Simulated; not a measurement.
# LDA, PBE, PBEsol and r²SCAN on InAs

```yaml
crystal:
  lattice:
    - [0.00000, 3.02400, 3.02400]
    - [3.02400, 0.00000, 3.02400]
    - [3.02400, 3.02400, 0.00000]
  atoms:
    - { symbol: In, position: [0.00000, 0.00000, 0.00000] }
    - { symbol: As, position: [0.75000, 0.75000, 0.75000] }
```

Atoms are numbered in the order listed.

The cell is COD entry 1537448, as deposited and not checked against the literature; nothing was relaxed. It is an old determination, and later ones may differ.

Spin–orbit coupling is left out, though it moves levels of the heavy atoms by tenths of an eV or more.

One fixed cell is solved with several functionals by PAW with the default files, scalar-relativistically. A positive pressure means that the functional wants a larger cell.

The PAW files were made with PBE; their cores are remade for each functional.

Sampling and basis: a Γ-centred 10×10×10 k mesh, Fermi–Dirac smearing of 0.08 eV, cutoff 420 eV, no spin polarisation.

Cutoffs: PBE 420 eV, LDA 420 eV, PBEsol 420 eV, r²SCAN 500 eV.

Gaps under 0.4 eV may close at points that the mesh misses.

```
setting  P (GPa)  gap over the k mesh and a high-symmetry path (eV)  lowest level at Γ above −25 eV, from the valence-band top or, without a gap, the Fermi level (eV)
    PBE     3.88                                               none                                                                                             -14.55
    LDA    -0.64                                               none                                                                                             -14.50
 PBEsol        ?                                               none                                                                                             -14.50
 r²SCAN     1.87                                               0.25                                                                                                  ?
```

(1) Give the missing entry: row "r²SCAN", column "lowest level at Γ above −25 eV, from the valence-band top or, without a gap, the Fermi level (eV)".

(2) Give the missing entry: row "PBEsol", column "P (GPa)".

## Answers

(1) -14.89.

(2) 1.13.

Cost: 4 timed runs behind this (inputs of 2 atoms) took 7.9 to 21 s of wall time each, on one thread (processor not recorded). The program was a development build.
